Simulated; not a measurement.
# CuAgSe: computed properties

All numbers below come from an electronic-structure code, DFT r2SCAN, scalar-relativistic, plane waves, PAW.

Plane waves to 500 eV, a k mesh through Γ of 10×10×6 on the computed 6-atom cell and Gaussian smearing (0.10 eV); no spin polarisation.

The structure is relaxed at this level of theory with its symmetry kept. Whether it is the stable form of this composition wasn't checked.

```cif
data_structure
_symmetry_space_group_name_H-M 'P4/nmm:1'
_symmetry_Int_Tables_number 129
_cell_length_a 4.1267
_cell_length_b 4.1267
_cell_length_c 6.1846
_cell_angle_alpha 90.000
_cell_angle_beta 90.000
_cell_angle_gamma 90.000
_cell_volume 105.32
loop_
_atom_site_label
_atom_site_type_symbol
_atom_site_symmetry_multiplicity
_atom_site_Wyckoff_symbol
_atom_site_fract_x
_atom_site_fract_y
_atom_site_fract_z
_atom_site_occupancy
Cu1 Cu 2 a 0.00000 0.00000 0.00000 1
Ag1 Ag 2 c 0.50000 0.00000 0.30910 1
Se1 Se 2 c 0.50000 0.00000 0.75170 1
```

```
Space group                                                       : P4/nmm (No. 129)
Volume per atom                                                   : 118.5 bohr³
Formation energy from the elements' standard states (uncorrected) : -0.098 eV/atom
Generalised Kohn–Sham band gap                                    : none (metal)
Density of states at the Fermi level                              : 0.05 states/eV per cell (so small that it hangs on the mesh: a semimetal, or crossings between mesh points)
Löwdin character within 0.5 eV of the Fermi level                 : Se 4p 55 %, Cu 3d 29 %, Ag 4d 9 %
Bader charges (e)                                                 : Cu (2 in the cell) 0.38, Ag (2 in the cell) 0.31, Se (2 in the cell) -0.69
```

A ferromagnetic start lost its moments in a first run, so spin was left out; other magnetic orders weren't tried.

Cost: 1 run of about 5.9 core-minutes, on Intel Xeon Platinum 8488C (Sapphire Rapids) (shared hosts).